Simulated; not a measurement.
**GaAs: an elastic constant from a strain scan**

Method: DFT r2SCAN, scalar-relativistic, plane waves, PAW. Settings: plane waves to 500 eV, k-mesh 8×8×8 (Γ-centred), Gaussian smearing 0.05 eV. No spin polarisation. Energies are free energies at this smearing, counted from the undisturbed cell; pressure is positive in compression.

The starting cell (as given, not relaxed at this level; it stands at 0.5 GPa):

```
Ga As
1.0
     0.00000    2.82685    2.82685
     2.82685    0.00000    2.82685
     2.82685    2.82685    0.00000
Ga As
1 1
Direct
  0.00000 0.00000 0.00000
  0.75000 0.75000 0.75000
```

The cell is strained by ε times the Voigt pattern (0, 0, 0, 1, 0, 0) (xx, yy, zz, yz, xz, xy; engineering shear) with fractional coordinates fixed. The cell holds 2 atoms in V0 = 45.18 Å³. The stress column is τ = (1/V0) dE/dε, got from the stress tensor σ (compression positive) at each point as −det(1 + εP) σ : P(1 + εP)⁻¹, with P the pattern as a tensor.

```
      ε  ΔE (meV/atom)  τ (GPa)
-0.1312         99.454  -10.964
-0.1125         72.746   -9.305
-0.0937         50.239   -7.682
-0.0750         32.069   -6.105
-0.0562         17.958   -4.549
-0.0375          7.977   -3.023
-0.0187          1.981   -1.504
 0.0000          0.000    0.000
 0.0187          1.981    1.504
 0.0375          7.977    3.023
 0.0562         17.958    4.549
 0.0750         32.069    6.105
 0.0937         50.239    7.682
 0.1125         72.746    9.305
 0.1312         99.454   10.964
 0.1500              ?        ?
```

Which combination of elastic constants does this scan measure, and how large is it?

For small ε, τ = τ0 + Kε with K = pᵀCp, which for this pattern is C44 in the cubic axes. The parabola through τ at ε = -0.0187, 0 and 0.0187 has slope K = 80 GPa at zero. The energies per cell, E = NΔE, of the same two points give K = 2[E(ε₊)/ε₊ − E(ε₋)/ε₋]/[(ε₊ − ε₋)V0] = 80 GPa, in agreement. These are clamped-ion values.

Predict the withheld row at ε = 0.1500 from the harmonic law, and compare.

ΔE = V0(τ0 ε + Kε²/2)/N = 127.560 meV/atom and τ = 12.06 GPa. The calculation gives 130.783 meV/atom and 12.68 GPa, a miss of 2.5 % of the harmonic energy, so the harmonic law still holds here.

Forces appear on the atoms along this scan, and letting them relax would lower the energy and soften the response.

Cost: 9 of the runs behind this (r2SCAN single point; inputs of 2 atoms) took 21 to 51 s of wall time each (median 35 s), on one thread of AMD EPYC (Zen 3) or Intel Xeon at 2.5 GHz (Skylake/Cascade Lake). Launch command: `dft run input.yaml --threads 1 --pin off --max-ram 2560MiB --backend cpu --events-out ev --progress --plain --runs-dir out`. The hosts were shared, so the times are rough. The program was a development build.
